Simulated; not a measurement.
**YOF (R-3m), an elastic constant from a strain scan**

All numbers below come from DFT PBE, scalar-relativistic, plane waves, PAW. Settings: plane waves to 420 eV, k-mesh 6×6×6 (Γ-centred), Gaussian smearing 0.05 eV. No spin polarisation. Energies are free energies at this smearing, counted from the undisturbed cell; pressure is positive in compression.

The undisturbed cell (relaxed at this level; it needn't be the usual structure):

```xyz
6
Lattice="1.9098 1.1026 6.3696 -1.9098 1.1026 6.3696 0.0000 -2.2052 6.3696" Properties=species:S:1:pos:R:3 pbc="T T T"
Y     0.0000    0.0000    4.6020
Y     0.0000    0.0000   14.5069
O     0.0000    0.0000    2.3277
O     0.0000    0.0000   16.7812
F     0.0000    0.0000    7.0717
F     0.0000    0.0000   12.0372
```

The cell is strained by ε times the Voigt pattern (1, -1, 0, 0, 0, 0) (xx, yy, zz, yz, xz, xy; engineering shear) with fractional coordinates fixed. The cell holds 6 atoms in V0 = 80.47 Å³. The stress column is τ = (1/V0) dE/dε, got from the stress tensor σ (compression positive) at each point as −det(1 + εP) σ : P(1 + εP)⁻¹, with P the pattern as a tensor.

```csv
ε,ΔE (meV/atom),τ (GPa)
-0.0600,41.965,-16.520
-0.0450,23.781,-12.465
-0.0300,10.666,-8.390
-0.0150,2.719,-4.251
0.0000,0.000,0.000
0.0150,2.809,4.415
0.0300,11.211,9.053
0.0450,25.640,13.975
0.0525,35.226,16.563
0.0600,?,?
```

Problem. Which combination of elastic constants does this scan measure, and how large is it?

Solution. For small ε, τ = τ0 + Kε with K = pᵀCp, which for this pattern is C11 + C22 − 2 C12 in the Cartesian frame shown. The parabola through τ at ε = -0.0150, 0 and 0.0150 has slope K = 289 GPa at zero. The energies per cell, E = NΔE, of the same two points give K = 2[E(ε₊)/ε₊ − E(ε₋)/ε₋]/[(ε₊ − ε₋)V0] = 293 GPa, in agreement. These are clamped-ion values.

Problem. Predict the withheld row at ε = 0.0600 from the harmonic law, and compare.

Solution. ΔE = V0(τ0 ε + Kε²/2)/N = 43.527 meV/atom and τ = 17.33 GPa. The calculation gives 46.449 meV/atom and 19.25 GPa: the energy lies 7 % above the harmonic value.

Forces appear on the atoms along this scan, and letting them relax would lower the energy and soften the response.

Cost: 10 runs of about 0.36 core-minutes in all, on AMD EPYC 9R45 (Zen 5) (shared hosts).